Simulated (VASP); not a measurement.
Write the native input for VASP 6.6.1 that does the following.

```yaml
Task: single point
Functional: PBE
Potentials_or_basis: VASP PAW PBE potentials, release 64 (Au, In_d)
Cutoff: 520 eV
k_mesh: 7 × 7 × 7
Occupations: gaussian, width 0.012 eV
Spin: no spin polarisation
Further_INCAR_settings: ALGO = Normal; EDIFF = 1e-07; NBANDS = 26
```

The structure of In2Au lies in POSCAR:

```
In2Au
1.0
    0.0000000000      3.2510000000      3.2510000000
    3.2510000000      0.0000000000      3.2510000000
    3.2510000000      3.2510000000      0.0000000000
Au In
1 2
Direct
    0.0000000000      0.0000000000      0.0000000000
    0.7500000000      0.7500000000      0.7500000000
    0.2500000000      0.2500000000      0.2500000000
```

One way to write it, as run:

INCAR

```
SYSTEM = In2Au
ALGO = Normal ; EDIFF = 1E-7
ENCUT = 520 ; GGA = PE
ISIF = 2 ; ISMEAR = 0
LASPH = .True. ; LCHARG = .True.
LELF = .True. ; LREAL = .False.
LVHAR = .True. ; LWAVE = .False.
NBANDS = 26 ; NELM = 80
PREC = Accurate ; SIGMA = 0.012
```

KPOINTS

```
k-points
0
Gamma
  7 7 7
  0 0 0
```

Potentials or basis: VASP PAW PBE potentials, release 64 (Au, In_d).

Command:

```console
$ cat potpaw_PBE.64/Au/POTCAR potpaw_PBE.64/In_d/POTCAR > POTCAR
$ mpirun -np 1 vasp_std > vasp.out
```

Results of the run:

* Pressure: 5.6 GPa
* Band gap on the k mesh: none (metal or under the smearing width)

It took 17 s on 1 thread of Intel(R) Xeon(R) 6975P-C (Granite Rapids), with other jobs on the host, peak memory 0.22 GiB.
